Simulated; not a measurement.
## Ga₃Pt₂: pressure against volume

Ga₃Pt₂, P-3m1, a = 4.241 Å, c = 5.223 Å. The structure is a COD entry; whether it is the stable form wasn't checked. The program: PBEsol, PAW, 420 eV, Γ-centred 12×12×8 mesh on 5 atoms, Gaussian smearing 0.10 eV; no spin polarisation. Shape and atoms are relaxed at each volume; pressure is positive in compression.

```tsv
V (Å³/atom)	P (GPa)
15.297	?
15.785	4.98
16.273	0.00
16.761	-4.15
17.249	-7.55
```

Take V0 = 16.273 Å³/atom, fit the third-order Birch–Murnaghan form to the other rows, and predict the missing pressure.

With the Eulerian strain f = ½[(V0/V)^(2/3) − 1] and y = P/[3f(1 + 2f)^(5/2)], the form is the line y = B0 + 1.5 B0 (B0′ − 4) f. Rows (f, y): 0.01025, 153.9; -0.00975, 149.0; -0.01904, 145.7. Means f = -0.006180, y = 149.53; Σ(Δf)² = 0.0004481, ΣΔfΔy = 0.1229; the slope is their ratio. y = 151.2 + 274.4 f GPa, so B0 = 151.2 GPa and B0′ = 4 + 2 × (274.4)/(3 × 151.2) = 5.21. At V = 15.297, f = 0.02105, y = 156.98 and P = 10.99 GPa. The run gave 10.92 GPa, so the fit is 0.07 GPa too high, a small miss on the scale of the series. The form still works here, 33 % of the fitted range beyond its end.

Spin–orbit coupling is left out, which can shift energies with elements as heavy as these.

Wall-clock times with 5 atoms in the input, where recorded: PBEsol fixed-volume relaxation (4 runs), 92 s to 2.2 min each on one thread of Arm Neoverse V2; PBEsol cell relaxation, 3.7 min on one thread of Arm Neoverse V1. Each time covers all that its run computed. The hosts were shared, and the program was a development build.
